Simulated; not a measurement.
Runs of the program on TePb. Symmetry: Fm-3m, No. 225, cubic system. Conventional cell: a = 6.462 Å, b = 6.462 Å, c = 6.462 Å, α = 90.00°, β = 90.00°, γ = 90.00°. Pb (site symmetry m-3m) is surrounded by 6 Te at 3.23 Å. Te (site symmetry m-3m) has 6 Pb at 3.23 Å as nearest neighbours.

| task | level | cell | cutoff (eV) | points for each segment of the path | pressure (GPa) | relaxed volume (Å³/atom) |
| --- | --- | --- | --- | --- | --- | --- |
| relaxation of cell and atoms | revPBE+D3(BJ) | relaxed | 420 | - | 0.0 | 33.37 |
| band structure | BPBE | as given | 420 | 14 | 1.9 | - |
| relaxation of cell and atoms | RPBE+D3(BJ) | relaxed | 420 | - | 0.0 | (a) |
| relaxation of cell and atoms | PBEsol | relaxed | 420 | - | 0.0 | (b) |
| band structure | revPBE | as given | 420 | 14 | 3.2 | - |
| relaxation of cell and atoms | PBEsol+D4 | relaxed | 420 | - | 0.0 | 32.62 |

Alike in all rows: potentials or basis built-in PAW; no spin polarisation; k mesh 7 × 7 × 7; smearing fermi-dirac 0.05 eV.

Problem. Estimate the missing entries.

Solution. (a) 26.98; (b) 33.42.

Caveats: the PAW data sets come from PBE, with cores solved anew for the run's functional, which leaves a small shift of forces and pressure; the plane-wave basis is chosen anew once the cell has moved, so the energies of steps on either side of that aren't comparable (some runs); the volume moved by over 15 % (some runs); the volume moved by -20 % from the deposited cell, more than functionals usually miss (some runs).

Runs at the PBE level aren't shown here.

Wall time of the runs with 2 atoms in the input: PBEsol cell relaxation, 2.6 s; BPBE band structure, 3.9 s; revPBE band structure, 3.9 s; PBEsol+D4 cell relaxation, 7.2 s; revPBE+D3(BJ) cell relaxation, 7.3 s; RPBE+D3(BJ) cell relaxation, 9.8 s. They ran on 2 threads of Arm Neoverse N1 or Arm Neoverse V2. The times give a sense of scale, and aren't a controlled comparison. The hosts were shared, and the program was a development build.
